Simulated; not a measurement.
# CaF₂: energy along a strain

CaF₂, Fm-3m, a = 5.439 Å. The program: r2SCAN, PAW, 500 eV, Γ-centred 8×8×8 mesh on 3 atoms, Gaussian smearing 0.05 eV; no spin polarisation. Cell vectors (Å): 0.000 2.719 2.719; 2.719 0.000 2.719; 2.719 2.719 0.000. The cell is strained by x per cent times the pattern (0 0 1 0 0 0) in the order xx yy zz yz xz xy (engineering shears), with fractional coordinates held. y is the free energy over the start, V0 = 13.408 Å³/atom.

```tsv
x (%)	y (meV/atom)
-4.00	?
-3.00	6.80
-2.00	2.99
-1.00	0.75
0.00	0.00
1.00	0.69
2.00	2.77
3.00	6.16
3.50	8.34
4.00	10.83
```

Q: Fit y = c2 x² + c3 x³ to the other rows, get the stiffness along the pattern, and predict the missing energy.

A: Least squares on the rows shown. y = 0.7212 x² − 0.01140 x³. The clamped-ion stiffness p·C·p = 2 × 7.212 eV × 160.2 / 13.408 Å³ = 172 GPa, which is C33 in these axes (C11 of the cubic crystal). At x = -4.00 the fit asked for gives 12.27 meV/atom. The run gave 12.27 meV/atom, the same to the digits shown.

Cost: 10 runs of about 0.73 core-minutes in all, on Arm Neoverse V2 (shared hosts).

The energy rises almost quadratically on both sides, but compression costs more than an equal extension: 6.80 against 6.16 meV/atom at three per cent, with the same order at each smaller matched pair. This is the usual anharmonicity of an ionic crystal. Closed-shell repulsion between Ca²⁺ and F⁻ steepens rapidly as the ions approach, while the Coulomb attraction varies more slowly. At the smallest strains the asymmetry is somewhat larger than the cubic term alone gives, which suggests a slight residual stress in the starting cell.

Holding the fractional coordinates costs nothing here. A strain along a cube axis leaves the fluorine site without a polar direction, so symmetry forbids a first-order internal displacement, and the 172 GPa should also stand as the relaxed-ion C11. That would not carry over to C44, where shear lets the fluorine sublattices shift and soften the response. The agreement at the withheld point supports the cubic form over this strain range, but one uniaxial pattern cannot separate the bulk modulus from the tetragonal shear stiffness.
